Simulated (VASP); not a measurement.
Crystal: KPH2O4.

```
K H P O
1.0
     0.00000    5.26500    3.45000
     5.22000    0.00000    3.45000
     5.22000    5.26500    0.00000
K H P O
2 4 2 8
Direct
  0.48797 0.48797 0.51203
  0.73797 0.73797 0.76203
  0.09162 0.64622 0.28222
  0.64622 0.09162 0.97994
  0.96778 0.27006 0.15838
  0.27006 0.96778 0.60378
  0.00407 0.00407 0.99593
  0.25407 0.25407 0.24593
  0.94592 0.78556 0.28550
  0.78556 0.94592 0.98302
  0.96450 0.26698 0.30408
  0.26698 0.96450 0.46444
  0.96865 0.27599 0.96118
  0.27599 0.96865 0.79418
  0.28882 0.45582 0.28135
  0.45582 0.28882 0.97401
```

Measurements of this composition are mostly on another form, of space group No. 122.

Base run:

| Item | Value |
| --- | --- |
| Program | VASP 6.6.1 |
| Functional | r2SCAN |
| Potentials or basis | VASP PAW PBE potentials, release 64 (K_sv, H, P, O) |
| Cutoff | 520 eV |
| k mesh | 5 × 5 × 5 |
| Occupations | fermi-dirac, width 0.02 eV |
| Spin | no spin polarisation |

Its results: band gap on the k mesh 6.33 eV, indirect (least direct gap 6.36 eV); pressure -2.3 GPa; largest force 0.736 eV/Å.

Task: The run is repeated on the same cell with these changes: functional from r2SCAN to PBE; further incar settings from LREAL = Auto; ALGO = Normal; EDIFF = 1e-08; NBANDS = 54 to LREAL = Auto; ALGO = Normal; EDIFF = 1e-07; NBANDS = 54. What comes out?

Result: Band gap on the k mesh 5.74 eV, indirect (least direct gap 5.76 eV); pressure 2.2 GPa; largest force 0.113 eV/Å.

Caveats: an odd mesh through Γ misses points on the zone boundary, where band edges often lie; the PAW data sets were made with another functional, which shifts forces and pressure a little (some runs).

Timing: of two timed runs behind this (inputs of 16 atoms), the shorter took 7 min of wall time and the longer 24 min, on one MPI rank of AMD EPYC 9R45 (Zen 5). Of these: PBE single point, 7 min. Launch command: `mpirun -np 1 vasp_std > vasp.out`. The hosts were shared, so the times are rough.
